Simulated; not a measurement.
**SCF settings study, Cr₃Os**

System: Cr₃Os, an experimental structure (space group Pm-3n); the cell holds 8 atoms. Source: COD entry 2106170, which need not be the ambient phase.

```xyz
8
Lattice="4.6842 0.0000 0.0000 0.0000 4.6842 0.0000 0.0000 0.0000 4.6842" Properties=species:S:1:pos:R:3 pbc="T T T"
Cr    1.1710    0.0000    2.3421
Cr    2.3421    3.5131    0.0000
Cr    3.5131    0.0000    2.3421
Cr    2.3421    1.1710    0.0000
Cr    0.0000    2.3421    3.5131
Cr    0.0000    2.3421    1.1710
Os    0.0000    0.0000    0.0000
Os    2.3421    2.3421    2.3421
```

Atoms are numbered from 1 in the order listed.

These are results of an electronic-structure code, DFT, PBE, PAW, plane waves, scalar-relativistic, not measurements.

```yaml
Plane-wave_cutoff: 420 eV
k-point_mesh: 5×5×5 (Γ-centred)
Occupations: Gaussian smearing, 0.05 eV
Valence_electrons: 116
Spin: collinear, starting moments Cr1 3.00, Cr2 3.00, Cr3 3.00, Cr4 3.00, Cr5 3.00, Cr6 3.00, Os7 -2.00, Os8 -2.00 μB
```

Moments by site are taken inside atomic spheres; the rest lies between them.

The starting density is a sum of atomic densities. β is the mixing step of the charge; the magnetisation has a step of its own, which the program sets unless it is named.

Only one magnetic start was run, with no search, so the state need not be the lowest.

Launched as:
```sh
dft run input.yaml --threads 2 --pin off --max-ram 5120MiB --backend cpu --events-out ev --progress --plain --runs-dir out
```

Machine: 2 threads of Arm Neoverse V1, on a shared host.

One run per row. The search for lower states is off throughout, and rows that name a mixer don't switch to direct minimisation unless they say so. “A, then B” is a new run with the settings A changed by B. Counts include iterations that the program adds to test a close or to solve more bands, and some failed runs stop two short of their limit.

| settings | iteration limit | outcome | wall time (s) | result against the default run |
| --- | --- | --- | --- | --- |
| default SCF settings | default | converged in 24 iterations | 15 | reference |
| Broyden, β 3.0, history 8 | 80 | input refused | 0.03 | invalid value for `scf.mixing.beta`: must be finite and in (0, 1]; got 3 |
| Broyden, β 3.0, history 8, then β lowered to 0.75 | 80 | converged in 30 iterations | 20 | the same free energy |
| density-residual threshold 1e-11 eV | default | converged in 26 iterations | 15 | the same free energy |
| Anderson, β 0.5, history 8, no preconditioner | 80 | converged in 31 iterations | 20 | the same free energy |
| linear mixing, β 0.5, no preconditioner | 80 | not converged after 80 iterations | 95 | cycles |
| linear mixing, β 0.5, no preconditioner, then β lowered to 0.125 | 80 | not converged after 80 iterations | 33 | slow |
| linear mixing, β 0.5, no preconditioner, then Kerker preconditioner added | 80 | not converged after 80 iterations | 40 | slow |
| linear mixing, β 0.5, no preconditioner, then a switch to direct minimisation allowed after 20 iterations, with a limit of 80 | 80 | converged in 61 iterations | 160 | the same free energy |
| k-point mesh 3x3x3 | 80 | converged in 23 iterations | 7 | free energy shifted by -46.6 meV/atom, pressure -8.5 GPa against -7.2 |
| Broyden, β 0.7, history 16, no preconditioner | 80 | converged in 30 iterations | 21 | the same free energy |
| linear mixing, β 0.1, no preconditioner | 80 | not converged after 80 iterations | 33 | slow |
| linear mixing, β 0.1, no preconditioner, then a switch to direct minimisation allowed after 20 iterations, with a limit of 80 | 80 | converged in 44 iterations | 77 | the same free energy |
| linear mixing, β 0.1, no preconditioner, then iteration limit raised to 200 | 200 | not converged after 200 iterations | 80 | slow |
| linear mixing, β 0.1, no preconditioner, then Kerker preconditioner added | 80 | not converged after 80 iterations | 27 | slow |
| Fermi–Dirac smearing, width 0.15 eV | 80 | converged in 20 iterations | 13 | free energy shifted by -51.2 meV/atom, zero-width estimate shifted by -4.2 meV/atom, pressure -6.5 GPa against -7.2 |
| Broyden, β 0.7, preconditioner Resta | 80 | converged in 31 iterations | 21 | the same free energy, Resta's filter was dropped, as the levels read as a metal's, so the mixing went unfiltered |
| Methfessel–Paxton smearing, width 0.05 eV | 80 | converged in 23 iterations | 14 | free energy shifted by +1.2 meV/atom, zero-width estimate unchanged, moments Cr1 0.07, Cr2 0.07, Cr3 0.07, Cr4 0.07, Cr5 0.07, Cr6 0.07, Os7 0.01, Os8 0.01 μB against Cr1 0.00, Cr2 0.00, Cr3 0.00, Cr4 0.00, Cr5 0.00, Cr6 0.00, Os7 0.00, Os8 0.00 |

With the default settings (MSR1 mixing, preconditioner Kerker) the run converges, non-magnetic, no gap on the k-mesh. At the default threshold and band count the same state takes 24 iterations at best (“default SCF settings”) and 61 at worst (“linear mixing, β 0.5, no preconditioner, then a switch to direct minimisation allowed after 20 iterations, with a limit of 80”). 7 of 18 runs gave no result.
